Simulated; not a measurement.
MgTe: stiffness from a series of strains

```xyz
4
Lattice="4.5400 0.0000 0.0000 -2.2700 3.9318 0.0000 0.0000 0.0000 7.3950" Properties=species:S:1:pos:R:3 pbc="T T T"
Mg    0.0000    2.6212    0.0000
Mg    2.2700    1.3106    3.6975
Te    0.0000    2.6212    2.7361
Te    2.2700    1.3106    6.4336
```

Atoms are numbered in the order listed.

The cell is COD entry 1538744, as deposited and not checked against the literature; nothing was relaxed.

Spin–orbit coupling is left out, though it moves levels of the heavy atoms by tenths of an eV or more.

Theory: DFT, PBE, all-electron LAPW, scalar-relativistic.

Settings: a Γ-centred 9×9×5 k mesh, Fermi–Dirac smearing of 0.03 eV, basis error target 0.5 meV/atom, no spin polarisation.

The strain is applied along the Cartesian axes of the cell as listed (the other components stay zero). Fractional coordinates are held (clamped ions).

σ is the change of stress from the unstrained cell, whose pressure is 1.66 GPa (positive in compression); in σ tension is positive, so slopes are stress–strain coefficients at that pressure.

Only quantities that a quadratic follows smoothly over the whole series are listed; rougher ones are left out.

| εzz | σzz (GPa) | σxx (GPa) |
| --- | --- | --- |
| -0.0300 | -3.40 | -0.52 |
| -0.0200 | -2.16 | -0.34 |
| 0.0000 | 0.00 | 0.00 |
| 0.0100 | 0.94 | 0.16 |
| 0.0200 | 1.80 | 0.32 |
| 0.0300 | 2.58 | 0.47 |

Q: Fit the series and read off the stiffness at zero strain.

A: Least-squares fits y = p0 + p1 x + p2 x² to the rows give σzz (GPa): p1 = 99.4, p2 = -450; σxx (GPa): p1 = 16.5, p2 = -27. So C33 = 99 GPa and C13 = 16 GPa, for these axes.

Q: One run, at εzz = -0.0100, is withheld. Predict its row.

A: The fits give -1.04, -0.17; the run gave -1.03, -0.17.

Timing: 7 timed runs behind this (inputs of 4 atoms) took 41 to 91 s of wall time each (median 80 s), on one thread of Arm Neoverse V2 or Intel Xeon 6975P-C (Granite Rapids), where recorded. Some hosts were shared with other jobs. The program was a development build.
